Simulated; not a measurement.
**Will it converge? HBr**

We look at HBr: the coordinates of a database entry, unrelaxed (space group Cmc2_1), with 4 atoms per cell. Forces or pressure are large there, so the entry is far from the computed equilibrium and may be faulty or of a sample under other conditions. Source: COD entry 1538548; it may be a high-temperature, high-pressure or metastable form.

```
H Br
1.0
     3.06000   -2.72000    0.00000
     3.06000    2.72000    0.00000
     0.00000    0.00000    5.61400
H Br
2 2
Direct
  0.92500 0.07500 0.82100
  0.07500 0.92500 0.32100
  0.75000 0.25000 0.00000
  0.25000 0.75000 0.50000
```

Atoms are numbered from 1 in the order listed.

Level of theory: DFT, PBE, PAW, plane waves, scalar-relativistic in a development build ahead of 0.2.0.

- Plane-wave cutoff: 420 eV
- k-point mesh: 5×5×4 (Γ-centred)
- Occupations: Fermi–Dirac smearing, 0.05 eV
- Valence electrons: 16
- Spin: off

The starting density is a sum of atomic densities corrected by a trained network, so it is already close to self-consistency.

Gaps of semilocal functionals run low against measured ones.

Default run: converged in 6 iterations, with a gap of 4.77 eV on the k-mesh. The search for lower states is off, and runs that name a mixer don't switch to direct minimisation.

Problem. Change to Fermi–Dirac width 0.001 eV, no switch to direct minimisation (limit 50 iterations). Does it converge, and to what?

Solution. Converged in 6 iterations: free energy unchanged, zero-width estimate unchanged.

Problem. Change to linear mixing, β 0.5, no preconditioner (limit 50 iterations). Does it converge, and to what?

Solution. Converged in 8 iterations: the same free energy.

Problem. What happens with Anderson, β 1.0, history 2, no preconditioner (limit 50 iterations)?

Solution. Converged in 6 iterations: the same free energy.

Problem. Change to 1 band beyond the filled ones (limit 50 iterations). Does it converge, and to what?

Solution. Converged in 6 iterations: the same free energy.

Problem. Change to Anderson, β 0.2, history 12, no preconditioner (limit 50 iterations). Does it converge, and to what?

Solution. Converged in 7 iterations: the same free energy.

Problem. Rank these settings by the iterations they needed, fewest first.
A. linear mixing, β 0.5, no preconditioner
B. Anderson, β 1.0, history 2, no preconditioner
C. linear mixing, β 0.2, no preconditioner
D. Anderson, β 0.2, history 12, no preconditioner

Solution. B (6), D (7), A (8), C (20).

Time and hardware: 7 timed runs behind this (inputs of 4 atoms) took 2.7 to 4.6 s of wall time each (median 3.1 s), on 2 threads (processor not recorded). Launch command: `dft run input.yaml --threads 2 --pin off --max-ram 5120MiB --backend cpu --events-out ev --progress --plain --runs-dir out`.
